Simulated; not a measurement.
Run record: elastic constants by finite strains of SiC (F-43m)

Computed with r²SCAN, all-electron LAPW, scalar-relativistic; not a measurement.

Cell and atoms were relaxed beforehand by PAW with this functional.

Command:

```sh
dft run input.yaml --threads 1 --pin off --max-ram 2560MiB --backend cpu --events-out ev --progress --plain --runs-dir out
```

Input:

```yaml
crystal:
  lattice:
    - [0.0, 2.17817096304, 2.17817096304]
    - [2.17817096304, 0.0, 2.17817096304]
    - [2.17817096304, 2.17817096304, 0.0]
  atoms:
    - { symbol: Si, position: [0.0, 0.0, 0.0] }
    - { symbol: C, position: [0.75, 0.75, 0.75] }
kpoints:
  mp_grid: { grid: [10, 10, 10] }
scf:
  occupations: { method: fixed }
hamiltonian:
  xc: r2scan
  pseudopotentials: { kind: all_electron, lapw: { basis_error: 0.001 } }
elastic:
  mode: relaxed_ion
  stencil: two_point
  amplitude: 0.003
```

The program printed:

```
Warning: RAYON_NUM_THREADS=1 ignored (pool sized by the plan → 1); use --threads N
LAPW: plane waves up to 9.898 Å⁻¹, error target 1.0e-3 eV per atom; small_component_spin mean_spin; C in spheres of 0.853 Å, 6 of its electrons in bands, Dirac shells []; Si in spheres of 0.976 Å, 12 of its electrons in bands, ...
Engine: dft, aarch64-unknown-linux-gnu
Pseudopotentials: kind: all_electron
Pseudopotential: Si, LAPW, valence charge 12, lapw/all_electron/scalar/gaussian/Si, Koelling and Harmon's equation, gaussian nucleus
Pseudopotential: C, LAPW, valence charge 6, lapw/all_electron/scalar/gaussian/C, Koelling and Harmon's equation, gaussian nucleus
Functional definition: r2SCAN
  parameter k0 = 0.174
  parameter k1 = 0.065
  parameter a1 = 4.9479
  exchange = r2scan_x(k0 = k0, k1 = k1, a1 = a1)
  correlation = r2scan_c
davidson cushion auto → on  (no smearing: the cushion is to keep the highest requested band from converging to the state above it; pin scf.eigensolver.cushion to override)
Crystal: 2 atoms, lattice volume = 20.668 Å³
Basis set: ecut = 373.26686598910726 eV, 331 PW (Γ), exchange–correlation at level 3
[... 161 lines left out ...]
         0.000     -0.000     -0.000      0.000      0.000    260.609
  reference stress σ⁰ (GPa):     -0.058     -0.058     -0.058     -0.000      0.000      0.000
  no Pulay correction (none for the plane-wave cutoff is built on LAPW): the batch's stresses and constants are at fixed plane waves
  C* (energy form; C + prestress term) asymmetry max|C*_kj − C*_jk| = 2.842e-14 GPa — a small one proves nothing (zero by symmetry where the batch's group is 432, −43m or m−3m); a large one is finite-difference/SCF noise where ...
  moduli (Voigt/Reuss/Hill, GPa): K = 226.71/226.71/226.71   G = 212.31/193.71/203.01   E = 469.02   ν = 0.155
  mechanically stable: yes (min eigenvalue of sym C = 260.61 GPa)
  where every solve meets its electron count the energy-path curvature estimates C_jj along a normal strain and C_jj − ¼(σ⁰_aa + σ⁰_bb) along a shear (ab), closely only under elastic.basis: deformed
  strain η (Voigt 11):  stress-route row diagonal C_11 = 413.18 GPa, energy-path curvature d²(F+E_count)/dδ²/Ω₀ = 413.18 GPa
         δ    σ_11 (GPa)             F (eV)   n_scf  n_hpsi   n_pw
    -3.000e-3      -1.3001       -8933.8829692       7   39886    345   relax 0 steps, max|allowed force component| 1.11e-16 eV/Å
     3.000e-3       1.1790       -8933.8830147       7   39696    345   relax 0 steps, max|allowed force component| 8.33e-17 eV/Å
  strain η (Voigt 23):  stress-route row diagonal C_44 = 260.61 GPa, energy-path curvature d²(F+E_count)/dδ²/Ω₀ = 260.64 GPa
         δ    σ_23 (GPa)             F (eV)   n_scf  n_hpsi   n_pw
    -3.000e-3      -0.7818       -8933.8830805       2   15728    345   relax 3 steps, max|allowed force component| 7.67e-7 eV/Å
     3.000e-3       0.7818       -8933.8830805       2   15730    345   relax 2 steps, max|allowed force component| 2.01e-7 eV/Å
```

The calculation finished and met its thresholds.

### Strained cells

Elastic constants of a crystal by Kohn-Sham DFT: slopes of the stress over finite engineering strains of the given cell, Voigt indices, Cartesian axes as in the input; stress of each strained cell less that at rest, tension positive.

```tsv
strain component	strain	stress xx (GPa)	stress yy (GPa)	stress zz (GPa)	stress yz (GPa)	stress xz (GPa)	stress xy (GPa)	relaxation steps
xx	-0.003	-1.242	-0.4059	-0.4059	0	0	0	0
xx	0.003	1.237	0.3949	0.3949	0	0	0	0
yz	-0.003	0	-0.0022	-0.0022	-0.7818	0	0	3
yz	0.003	0	-0.0022	-0.0022	0.7818	0	0	2
```

Elastic constants:

- Pressure at rest: 0.058 GPa
- Least elastic eigenvalue: 260.6 GPa
- Elastically stable: yes

| index | elastic (GPa) |
| --- | --- |
| 11 | 413.2 |
| 12 | 133.5 |
| 44 | 260.6 |

**Elastic moduli**

Hill averages of a grain aggregate, Debye temperature from the mean sound speed over directions.

| Item | Value |
| --- | --- |
| Bulk modulus | 226.7 GPa |
| Shear modulus | 203 GPa |
| Young modulus | 469 GPa |
| Poisson ratio | 0.1552 |
| Bulk over shear modulus | 1.117 |
| Elastic anisotropy index | 0.4801 |
| Least young modulus | 348 GPa |
| Largest young modulus | 565.2 GPa |
| Longitudinal sound speed | 12430 m/s |
| Transverse sound speed | 7938 m/s |
| Elastic debye temperature | 1182 K |
| Linear compressibility (x, y, z) | 1.47, 1.47, 1.47 1/TPa |
| Zener ratio | 1.863 |
| Cauchy pressure | -127.1 GPa |

Limits of these numbers: constants at zero field, no piezoelectric stiffening.

Cost: 2.3 min on 1 thread of Arm Neoverse V2, with other jobs on the host, peak memory 0.44 GiB.
